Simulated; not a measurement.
**Trial inputs on HgF**

The reference input for the program (plane-wave DFT with PAW):

```yaml
crystal:
  lattice:
    - [-1.83, 1.83, 5.45]
    - [1.83, -1.83, 5.45]
    - [1.83, 1.83, -5.45]
  atoms:
    - { symbol: Hg, position: [0.111, 0.111, 0.0] }
    - { symbol: Hg, position: [0.889, 0.889, 0.0] }
    - { symbol: F, position: [0.323, 0.323, 0.0] }
    - { symbol: F, position: [0.677, 0.677, 0.0] }
basis:
  ecutwfc: 420
kpoints:
  mp_grid: { grid: [6, 6, 6] }
hamiltonian:
  xc: pbe
scf:
  occupations: { method: gaussian, width: 0.1 }
output:
  forces: true
  stress: true
  eigenvalues: true
```

Command:

```bash
dft run input.yaml --threads 1 --pin off --max-ram 1331MiB --backend cpu --events-out ev --progress --plain --runs-dir out
```

The run converges in 7 SCF iterations on 30 irreducible k-points: pressure 3.96 GPa, largest force 2.553 eV/Å, gap on the sampled k-points 1.36 eV.

The inputs are trials, many of them unsound on purpose. Their numbers show the effect of the settings and aren't properties of the material. Each trial's input is given as a difference from the reference's; energies are extrapolated to zero smearing where there is one, and pressure is positive in compression.

**Question.** Trial 1:

```diff
 hamiltonian:
+  pseudopotentials: { kind: nc, source: vasp }
 scf:
+  max_iter: 89
```

What happens?

**Answer.** The program refuses the input:

```text
Error: YAML parse error: error: line 17 column 41: unknown variant `vasp`, expected one of jth, dft, spms
```

**Question.** Trial 2:

```diff
 hamiltonian:
-  xc: pbe
+  xc: lda
+  hubbard: { sites: [{ species: Hg, l: d, u_eff: 2.9 }] }
```

What happens?

**Answer.** The run converges in 9 SCF iterations on 30 irreducible k-points: pressure -3.70 GPa, largest force 2.583 eV/Å, gap on the sampled k-points 1.19 eV. Under a U the state reached may not be the lowest.

**Question.** Trial 3:

```diff
 hamiltonian:
+  pseudopotentials: { kind: gth }
 scf:
+  max_iter: 57
```

What does the program give?

**Answer.** The program refuses the input:

```text
Error: YAML parse error: error: line 17 column 29: unknown variant `gth`, expected one of nc, nc_fr, paw, paw_fr, all_electron
```

**Question.** Trial 4:

```diff
 kpoints:
-  mp_grid: { grid: [6, 6, 6] }
+  mp_grid: { grid: [2, 4, 4] }
+accuracy: high
+magnetization:
+  spin_polarized: true
+  initial_magnetization: 5.0
+  spin_locking: { lock_magnetization: hard }
```

What does the program give?

**Answer.** The run converges in 13 SCF iterations on 14 irreducible k-points: energy 3.61 eV per atom above the reference, pressure 19.66 GPa, largest force 2.845 eV/Å, no gap, cell moment 5.00 μB. It warns that the SCF threshold is loose for the stress; that the mesh lowers the symmetry.

**Question.** Trial 5:

```diff
 basis:
-  ecutwfc: 420
+  ecutwfc: "13 Ha"
 hamiltonian:
-  xc: pbe
+  xc: pw92
```

How does this run end?

**Answer.** The run converges in 7 SCF iterations on 30 irreducible k-points: pressure -4.27 GPa, largest force 2.517 eV/Å, gap on the sampled k-points 1.28 eV. It warns that the cutoff lies under the recommended one, 420 eV for these potentials.

**Question.** Trial 6:

```diff
 crystal:
   lattice:
-    - [-1.83, 1.83, 5.45]
-    - [1.83, -1.83, 5.45]
-    - [1.83, 1.83, -5.45]
+    - [1.83, -1.83, 5.45]
+    - [-1.83, 1.83, 5.45]
+    - [1.83, 1.83, -5.45]
 scf:
+  mixing: { ndim: -1 }
+  initial_density: { chi_scale: 0, normalization: atom }
+  max_iter: 59
```

What does the program give?

**Answer.** The program refuses the input:

```text
Error: YAML parse error: error: line 19 column 19: invalid u64
```

Next try, with these keys changed back:

```diff
 scf:
-  mixing: { ndim: -1 }
-  initial_density: { chi_scale: 0, normalization: atom }
```

The run converges in 7 SCF iterations on 30 irreducible k-points: the reference's energy to 0.01 meV per atom, pressure 3.96 GPa, largest force 2.553 eV/Å, gap on the sampled k-points 1.36 eV.